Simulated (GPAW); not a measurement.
Set up this calculation in GPAW 26.7.0, as an ASE script.

```
Task                : relaxation of cell and atoms
Functional          : RPBE
Dispersion          : D3(BJ)
Potentials or basis : the program's PAW data sets (release 1.2.1) made for this functional
Cutoff              : 600 eV
Basis               : pw
k mesh              : 9 × 9 × 4
Occupations         : fermi-dirac, width 0.05 eV
Spin                : no spin polarisation
Maxiter             : 150
Optimizer           : FIRE
Fmax                : 0.01 eV/Å
Max steps           : 100
Convergence         : density=1e-05 forces=0.0001
```

The structure of MoS2 lies in MoS2.xyz:

```xyz
3
Lattice="3.2274645616 0.0000000000 0.0000000000 -1.6137322808 2.7950663001 0.0000000000 0.0000000000 0.0000000000 6.3124734200" Properties=species:S:1:pos:R:3 pbc="T T T"
Mo     0.0000000000      0.0000000000      3.1562367100
S      1.6137322810      0.9316887666      4.7007769989
S     -0.0000000002      1.8633775335      1.6116964211
```

Measurements of this composition are mostly on another form, of space group No. 194.

The input as run:

run.py

```python
from ase.calculators.mixing import SumCalculator
from ase.filters import FrechetCellFilter
from ase.io import read, write
from ase.optimize import FIRE
from dftd3.ase import DFTD3
from gpaw import GPAW, PW

atoms = read('MoS2.xyz')

calc = GPAW(mode=PW(600),
            xc='RPBE',
            kpts={'size': (9, 9, 4), 'gamma': True},
            occupations={'name': 'fermi-dirac', 'width': 0.05},
            nbands=25,
            convergence={'density': 1e-05, 'forces': 0.0001},
            maxiter=150,
            txt='gpaw.txt')
atoms.calc = SumCalculator([calc, DFTD3(method='rpbe', damping='d3bj')])
opt = FIRE(FrechetCellFilter(atoms), trajectory='relax.traj', logfile='-')
done = opt.run(fmax=0.01, steps=100)
calc.write('gs.gpw')
write('result.traj', atoms)
print('Converged:', done)
print('Cell:', atoms.cell.cellpar().round(4))
print('Volume:', round(atoms.get_volume(), 4))
print(atoms.get_scaled_positions().round(5))
```

Potentials or basis: the program's PAW data sets (release 1.2.1) made for this functional, pw.

Command:

```sh
$ OMP_NUM_THREADS=1 python run.py
```

It gave:

| Property | Result |
| --- | --- |
| Relaxed volume | 13.72 Å³/atom |
| Relaxed cell | a = 3.009 Å, b = 3.009 Å, c = 5.247 Å, α = 90.00°, β = 90.00°, γ = 120.00° |
| Space group after relaxing (to 0.05 Å) | P-3m1 (No. 164) |
| Energy gained by relaxing | 265.6 meV/atom |
| Ionic steps | 49 |
| Pressure after relaxing | -0.1 GPa |
| Largest force after relaxing | 0.007 eV/Å |
| Band gap on the k mesh | none (metal or under the smearing width) |
| Dispersion energy per atom | -2.490 eV |

Caveat: the real-space grid changes only in steps as the cell moves; the volume moved by over 15 % at a fixed basis, so the end points are rough.

It took 19 min on 1 thread of Arm Neoverse V2 (shared host), peak memory 0.41 GiB.
